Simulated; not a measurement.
**LiAu under changes of volume**

One of the cells (16.132 Å³/atom); the others are scaled copies at fixed shape and fractional positions:

```
Au Li
1.0
     1.47779    0.85321    4.26473
    -1.47779    0.85321    4.26473
     0.00000   -1.70641    4.26473
Au Li
1 1
Direct
  0.00000 0.00000 0.00000
  0.50000 0.50000 0.50000
```

The cell comes from a database or a generator and needn't be the stable form of this composition.

```yaml
Program: an electronic-structure code
Functional: PBE
Potentials_or_basis: built-in PAW
Cutoff: "420 eV (not typed: the program's choice for these potentials)"
k_mesh: 11 × 11 × 11
Occupations: fermi-dirac, width 0.05 eV
Spin: no spin polarisation
```

| volume (Å³/atom) | energy over the lowest point (meV/atom) | pressure (GPa) |
| --- | --- | --- |
| 15.164 | 10.10 | 4.1 |
| 15.486 | 3.65 | 2.4 |
| 15.809 | 0.41 | 0.9 |
| 16.132 | 0.00 | -0.5 |
| 16.454 | 2.07 | -1.6 |
| 16.777 | ? | ? |
| 17.100 | 12.54 | -3.5 |

What does the run at 16.777 Å³/atom give?

Energy over the lowest point 6.34 meV/atom; pressure -2.6 GPa.

Worked out: A Birch-Murnaghan fit of order 3 (a polynomial in V^(-2/3)) to the other rows has its minimum at 16.02 Å³/atom with B0 = V·E''(V) = 64 GPa and B' = 5.4 at fixed shape and positions, which overstates the stiffness. It gives 6.34 meV/atom at 16.777 Å³/atom, against the run's 6.34, and -dE/dV = -2.6 GPa, against -2.6.

Energies are extrapolated to zero smearing.

Time and hardware: 7 timed runs behind this (PBE single point; inputs of 2 atoms) took 0.92 to 1.3 s of wall time each (median 1 s), on 2 threads of Intel Xeon 6975P-C (Granite Rapids). Launch command: `dft run input.yaml --threads 2 --pin off --max-ram 5120MiB --backend cpu --events-out ev --progress --plain --runs-dir out`. The hosts were shared, and the program was a development build.
